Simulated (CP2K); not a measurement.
# Cu (Fm-3m) in CP2K: settings compared, part 2 of 2

CP2K 2026.2. Earlier steps stand in the parts before.

**4. Electron localisation function, r2SCAN+D3(BJ)+U**

cu_elf.inp

```
&GLOBAL
  PROJECT cu_elf
  RUN_TYPE ENERGY_FORCE
  PRINT_LEVEL LOW
&END GLOBAL
&FORCE_EVAL
  METHOD QS
  STRESS_TENSOR ANALYTICAL
  &DFT
    BASIS_SET_FILE_NAME BASIS_MOLOPT
    POTENTIAL_FILE_NAME POTENTIAL_UZH
    PLUS_U_METHOD MULLIKEN
    &MGRID
      CUTOFF 470
      REL_CUTOFF 60
      NGRIDS 4
    &END MGRID
    &QS
      METHOD GPW
      EPS_DEFAULT 1.0E-8
    &END QS
    &KPOINTS
      SCHEME MONKHORST-PACK 13 13 13
      GAMMA_CENTERED T
      SYMMETRY T
      SYMMETRY_BACKEND SPGLIB
    &END KPOINTS
    &SCF
      SCF_GUESS ATOMIC
      EPS_SCF 1.0E-6
      MAX_SCF 100
      ADDED_MOS 11
      CHOLESKY OFF
      EPS_EIGVAL 1.0E-7
      &DIAGONALIZATION ON
        ALGORITHM STANDARD
      &END DIAGONALIZATION
      &MIXING ON
        METHOD BROYDEN_MIXING
        ALPHA 0.4
        BETA 1.5
        NBUFFER 8
      &END MIXING
      &SMEAR ON
        METHOD FERMI_DIRAC
        ELECTRONIC_TEMPERATURE 1160.45
      &END SMEAR
    &END SCF
    &XC
      &XC_FUNCTIONAL
        &MGGA_X_R2SCAN
        &END MGGA_X_R2SCAN
        &MGGA_C_R2SCAN
        &END MGGA_C_R2SCAN
      &END XC_FUNCTIONAL
      &VDW_POTENTIAL
        POTENTIAL_TYPE PAIR_POTENTIAL
        &PAIR_POTENTIAL
          TYPE DFTD3(BJ)
          REFERENCE_FUNCTIONAL r2SCAN
          PARAMETER_FILE_NAME dftd3.dat
          R_CUTOFF 20
          D3_REFERENCE_CODE T
        &END PAIR_POTENTIAL
      &END VDW_POTENTIAL
      &XC_GRID
        XC_DERIV NN10_SMOOTH
      &END XC_GRID
    &END XC
    &PRINT
      &KPOINTS ON
      &END KPOINTS
      &MULLIKEN ON
      &END MULLIKEN
      &MO ON
        ENERGIES T
        OCCUPATION_NUMBERS T
        &EACH
          QS_SCF 0
        &END EACH
        ADD_LAST NUMERIC
      &END MO
      &LOWDIN ON
      &END LOWDIN
      &HIRSHFELD ON
        SHAPE_FUNCTION DENSITY
      &END HIRSHFELD
      &E_DENSITY_CUBE ON
        STRIDE 2
      &END E_DENSITY_CUBE
      &V_HARTREE_CUBE ON
        STRIDE 2
      &END V_HARTREE_CUBE
      &ELF_CUBE ON
        STRIDE 2
      &END ELF_CUBE
      &PLUS_U ON
        &EACH
          QS_SCF 0
        &END EACH
        ADD_LAST NUMERIC
      &END PLUS_U
    &END PRINT
  &END DFT
  &SUBSYS
    &CELL
      CELL_FILE_NAME Cu.xyz
      CELL_FILE_FORMAT EXTXYZ
      PERIODIC XYZ
    &END CELL
    &TOPOLOGY
      COORD_FILE_NAME Cu.xyz
      COORD_FILE_FORMAT XYZ
      USE_ELEMENT_AS_KIND T
    &END TOPOLOGY
    &KIND Cu
      BASIS_SET DZVP-MOLOPT-SR-GTH-q11
      POTENTIAL GTH-SCAN-q11
      &DFT_PLUS_U
        L 2
        U_MINUS_J [eV] 3.5
      &END DFT_PLUS_U
    &END KIND
    &PRINT
      &ATOMIC_COORDINATES ON
      &END ATOMIC_COORDINATES
      &CELL ON
      &END CELL
      &SYMMETRY ON
      &END SYMMETRY
    &END PRINT
  &END SUBSYS
  &PRINT
    &FORCES ON
    &END FORCES
    &STRESS_TENSOR ON
    &END STRESS_TENSOR
  &END PRINT
&END FORCE_EVAL
```

Cu.xyz

```xyz
1
Lattice="2.5561910140 0.0000000000 0.0000000000 1.2780955070 2.2137263550 0.0000000000 1.2780955070 0.7379087850 2.0871212231" Properties=species:S:1:pos:R:3 pbc="T T T"
Cu     0.0000000000      0.0000000000      0.0000000000
```

Potentials or basis: POTENTIAL_UZH Cu GTH-SCAN-q11; DZVP-MOLOPT-SR-GTH basis.

Started as:

```bash
$ OMP_NUM_THREADS=1 cp2k.psmp -i cu_elf.inp -o cu_elf.out
```

These settings aren't checked as converged (typed here: xc_deriv = NN10_SMOOTH; xc_smooth = left out; cutoff_ry = 470; eps_default = 1.0E-8): the numbers below hold their error.

Results:

```
Free energy            : -1291.4232 eV
Band gap on the k mesh : none (metal or under the smearing width)
```

Caveat: the U term came out negative, which shows unphysical Mulliken occupations; the result breaks the symmetry of the cell; this program's U acts on Mulliken populations of all basis functions of the shell, so it isn't the U of plane-wave codes; energies scatter by some meV and the pressure isn't listed; the basis of atomic orbitals isn't converged, which shifts pressures, moduli and gaps; the run breaks the cell's symmetry a little; U without spin polarisation on a metal has little footing; pairwise dispersion overbinds metals, which lowers pressure and volume; the U is typed as a test and isn't derived for this compound.

**5. Single point, BP86+D3(BJ)**

cu_scf.inp

```
&GLOBAL
  PROJECT cu_scf
  RUN_TYPE ENERGY_FORCE
  PRINT_LEVEL LOW
&END GLOBAL
&FORCE_EVAL
  METHOD QS
  STRESS_TENSOR ANALYTICAL
  &DFT
    BASIS_SET_FILE_NAME BASIS_MOLOPT
    POTENTIAL_FILE_NAME GTH_POTENTIALS
    &MGRID
      CUTOFF 450
      REL_CUTOFF 60
      NGRIDS 4
    &END MGRID
    &QS
      METHOD GPW
      EPS_DEFAULT 1.0E-10
    &END QS
    &KPOINTS
      SCHEME MONKHORST-PACK 10 10 10
      GAMMA_CENTERED T
      SYMMETRY T
      SYMMETRY_BACKEND SPGLIB
    &END KPOINTS
    &SCF
      SCF_GUESS ATOMIC
      EPS_SCF 1.0E-6
      MAX_SCF 100
      ADDED_MOS 3
      CHOLESKY OFF
      EPS_EIGVAL 1.0E-7
      &DIAGONALIZATION ON
        ALGORITHM STANDARD
      &END DIAGONALIZATION
      &MIXING ON
        METHOD BROYDEN_MIXING
        ALPHA 0.4
        BETA 1.5
        NBUFFER 8
      &END MIXING
      &SMEAR ON
        METHOD FERMI_DIRAC
        ELECTRONIC_TEMPERATURE [K] 580.226
      &END SMEAR
    &END SCF
    &XC
      &XC_FUNCTIONAL
        &GGA_X_B88
        &END GGA_X_B88
        &GGA_C_P86
        &END GGA_C_P86
      &END XC_FUNCTIONAL
      &VDW_POTENTIAL
        POTENTIAL_TYPE PAIR_POTENTIAL
        &PAIR_POTENTIAL
          TYPE DFTD3(BJ)
          REFERENCE_FUNCTIONAL BP86
          PARAMETER_FILE_NAME dftd3.dat
          R_CUTOFF 20
        &END PAIR_POTENTIAL
      &END VDW_POTENTIAL
    &END XC
    &PRINT
      &KPOINTS ON
      &END KPOINTS
      &MULLIKEN ON
      &END MULLIKEN
      &MO ON
        ENERGIES T
        OCCUPATION_NUMBERS T
        &EACH
          QS_SCF 0
        &END EACH
        ADD_LAST NUMERIC
      &END MO
      &LOWDIN ON
      &END LOWDIN
      &HIRSHFELD ON
        SHAPE_FUNCTION DENSITY
      &END HIRSHFELD
    &END PRINT
  &END DFT
  &SUBSYS
    &CELL
      ABC 2.5561910140 2.5561910140 2.5561910140
      ALPHA_BETA_GAMMA 59.9999999998 59.9999999996 59.9999999994
      PERIODIC XYZ
    &END CELL
    &COORD
      SCALED
      Cu  0.0000000000 0.0000000000 0.0000000000
    &END COORD
    &KIND Cu
      BASIS_SET SZV-MOLOPT-SR-GTH-q11
      POTENTIAL GTH-PBE-q11
    &END KIND
    &PRINT
      &ATOMIC_COORDINATES ON
      &END ATOMIC_COORDINATES
      &CELL ON
      &END CELL
      &SYMMETRY ON
      &END SYMMETRY
    &END PRINT
  &END SUBSYS
  &PRINT
    &FORCES ON
    &END FORCES
    &STRESS_TENSOR ON
    &END STRESS_TENSOR
  &END PRINT
&END FORCE_EVAL
```

Potentials or basis: GTH_POTENTIALS Cu GTH-PBE-q11; SZV-MOLOPT-SR-GTH basis.

Started as:

```bash
$ OMP_NUM_THREADS=1 cp2k.psmp -i cu_scf.inp -o cu_scf.out
```

Results (log left out):

| Item | Value |
| --- | --- |
| Free energy | -1312.2173 eV |
| Pressure | -7.3 GPa |
| Band gap on the k mesh | none (metal or under the smearing width) |

Levels at points of the mesh, in eV from the Fermi level:
```csv
k point,band 3,band 4,band 5,band 6,band 7,band 8,band 9
"(0.00, 0.00, 0.00)",-3.06,-3.06,-2.27,-2.27,29.83,29.83,29.83
"(0.00, 0.00, 0.50)",-3.11,-1.66,-1.66,-0.83,5.71,24.20,24.20
"(0.00, 0.50, 0.50)",-1.70,-1.50,-1.50,1.68,13.91,13.91,15.62
```

Caveat: a minimal basis gives rough bond lengths, pressures and levels; the potentials were made for another functional, which shifts forces and pressure; the basis of atomic orbitals isn't converged, which shifts pressures, moduli and gaps; pairwise dispersion overbinds metals, which lowers pressure and volume.

**6. The runs side by side**

| level | potentials or basis | smearing | k points reduced by the point group | NGRIDS | basis sets | ADDED_MOS | cutoff radius of the dispersion sum (A) | gap on the mesh (eV) | pressure (GPa) |
| --- | --- | --- | --- | --- | --- | --- | --- | --- | --- |
| RPBE | GTH_POTENTIALS Cu GTH-PBE-q11; DZVP-MOLOPT-SR-GTH basis | fermi-dirac 0.01 eV | yes | 5 | Cu DZVP-MOLOPT-SR-GTH-q11 | [11] | - | none | 8.8 |
| RPBE | GTH_POTENTIALS Cu GTH-PBE-q11; DZVP-MOLOPT-SR-GTH basis | fermi-dirac 0.01 eV | - | 5 | Cu DZVP-MOLOPT-SR-GTH-q11 | [11] | - | none | 8.8 |
| BP86+D3(BJ) | GTH_POTENTIALS Cu GTH-PBE-q11; SZV-MOLOPT-SR-GTH basis | fermi-dirac 0.05 eV | yes | 4 | Cu SZV-MOLOPT-SR-GTH-q11 | [3] | 20 | none | -7.3 |

Alike in all rows: task single point; no spin polarisation; cell as given; k mesh 10 × 10 × 10.

Caveats: the potentials were made for another functional, which shifts forces and pressure; the basis of atomic orbitals isn't converged, which shifts pressures, moduli and gaps; a minimal basis gives rough bond lengths, pressures and levels (some runs); pairwise dispersion overbinds metals, which lowers pressure and volume (some runs).

Absolute energies hang on the potentials; compare differences alone.
